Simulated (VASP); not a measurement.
The system is In2Au.

```xyz
3
Lattice="0.0000 3.2510 3.2510 3.2510 0.0000 3.2510 3.2510 3.2510 0.0000" Properties=species:S:1:pos:R:3 pbc="T T T"
Au    0.0000    0.0000    0.0000
In    4.8765    4.8765    4.8765
In    1.6255    1.6255    1.6255
```

```yaml
Program: VASP 6.6.1
Task: relaxation of cell and atoms
Functional: optB88-vdW
Potentials_or_basis: VASP PAW PBE potentials, release 64 (Au, In_d)
Cutoff: 600 eV
k_mesh: 7 × 7 × 7
Occupations: fermi-dirac, width 0.05 eV
Spin: no spin polarisation
```

At the start: pressure 6.5 GPa; volume 22.91 Å³/atom.

**Question.** How do energy, volume and symmetry change on relaxing?

**Answer.** Over 3 steps the energy falls by 41.7 meV/atom and the volume is 25.14 Å³/atom (+9.7 %); space group Fm-3m (No. 225, to 0.05 Å).

Step by step:
```tsv
step	energy change (eV)	largest force (eV/Å)	pressure (GPa)	volume (Å³)
1	0.0000	0.0000	6.46	68.72
2	-0.1064	0.0000	-1.97	78.33
3	-0.1251	0.0000	-0.04	75.41
```

Final structure:
```cif
data_structure
_symmetry_space_group_name_H-M 'P 1'
_symmetry_Int_Tables_number 1
_cell_length_a 4.7423
_cell_length_b 4.7423
_cell_length_c 4.7423
_cell_angle_alpha 60.000
_cell_angle_beta 60.000
_cell_angle_gamma 60.000
_cell_volume 75.41
loop_
_atom_site_label
_atom_site_type_symbol
_atom_site_fract_x
_atom_site_fract_y
_atom_site_fract_z
_atom_site_occupancy
Au1 Au 0.00000 0.00000 0.00000 1
In1 In 0.75000 0.75000 0.75000 1
In2 In 0.25000 0.25000 0.25000 1
```

Caveat: the PAW data sets were made with another functional, which shifts forces and pressure a little.

The optB88-vdW cell relaxation behind this (3 atoms in its input) took 6.4 min (wall time) on one MPI rank of Intel Xeon 6975P-C (Granite Rapids). Command: `mpirun -np 1 vasp_std > vasp.out`. The host was shared with other jobs, which can slow a run.
